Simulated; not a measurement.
# SnCl₄: gradients before and after relaxing the atoms

Start: a computed structure from the Materials Project (it need not be an observed phase).

```
Sn Cl
1.0
     9.96770    0.00000    0.00000
     0.00000    6.78739    0.00000
    -2.26791    0.00000    9.83058
Sn Cl
4 16
Direct
  0.25191 0.92409 0.12886
  0.74809 0.42409 0.37114
  0.74809 0.07591 0.87114
  0.25191 0.57591 0.62886
  0.30855 0.08375 0.94833
  0.69145 0.58375 0.55167
  0.69145 0.91625 0.05167
  0.30855 0.41625 0.44833
  0.43787 0.57281 0.81120
  0.56213 0.07281 0.68880
  0.56213 0.42719 0.18880
  0.43787 0.92719 0.31120
  0.18940 0.89517 0.56954
  0.81060 0.39517 0.93046
  0.81060 0.10483 0.43046
  0.18940 0.60483 0.06954
  0.07110 0.41561 0.68909
  0.92890 0.91561 0.81091
  0.92890 0.58439 0.31091
  0.07110 0.08439 0.18909
```

Atoms are numbered from 1 in the order listed; like atoms form one site, named after its first atom.

Level of theory: DFT, PBE, plane waves and PAW, scalar-relativistic, 420 eV cutoff, Γ-centred 3×4×3 k-points, Fermi–Dirac smearing 0.02 eV.

The largest force at the start is 0.30 eV/Å. Relaxing the ions at fixed cell moves them by 0.039 Å at most (atom 9, Cl) and 0.033 Å rms.

```csv
site,atom,moved (Å),first shell before,first shell after,V_zz before (10²¹ V/m²),η before
Sn,1,0.027,4 Cl at 2.30 Å,4 Cl at 2.31–2.32 Å,0.57,0.80
Cl5,5,0.009,1 Sn at 2.30 Å,1 Sn at 2.31 Å,25.5,0.02
Cl9,9,0.039,1 Sn at 2.30 Å,1 Sn at 2.32 Å,25.3,0.01
Cl13,13,0.038,1 Sn at 2.30 Å,1 Sn at 2.31 Å,25.5,0.01
Cl17,17,0.039,1 Sn at 2.30 Å,1 Sn at 2.32 Å,25.0,0.01
```

Q: What are V_zz and η after the relaxation?

A: 

```csv
site,atom,V_zz after,η after,change of V_zz
Sn,1,0.61,0.74,+0.04
Cl5,5,26.0,0.02,+0.57
Cl9,9,25.9,0.01,+0.53
Cl13,13,26.0,0.01,+0.59
Cl17,17,25.5,0.02,+0.51
```

The largest change of V_zz is on Cl13, from 25.5 to 26.0. In per cent, |V_zz| changes by +7 on Sn, +2 on Cl (all sites that start above 0.5).

Without spin–orbit coupling (the program notes it for Sn) the gradients can shift by some per cent, and by up to a factor of two, as the program warns.

Of two timed runs behind this (inputs of 20 atoms), the shorter took 1.9 min of wall time and the longer 5.6 min, on one thread of Arm Neoverse V1. Launch command: `dft run input.yaml --threads 1 --pin off --max-ram 3072MiB --backend cpu --events-out ev --progress --plain --runs-dir out`. The hosts were shared, and the program was a development build.
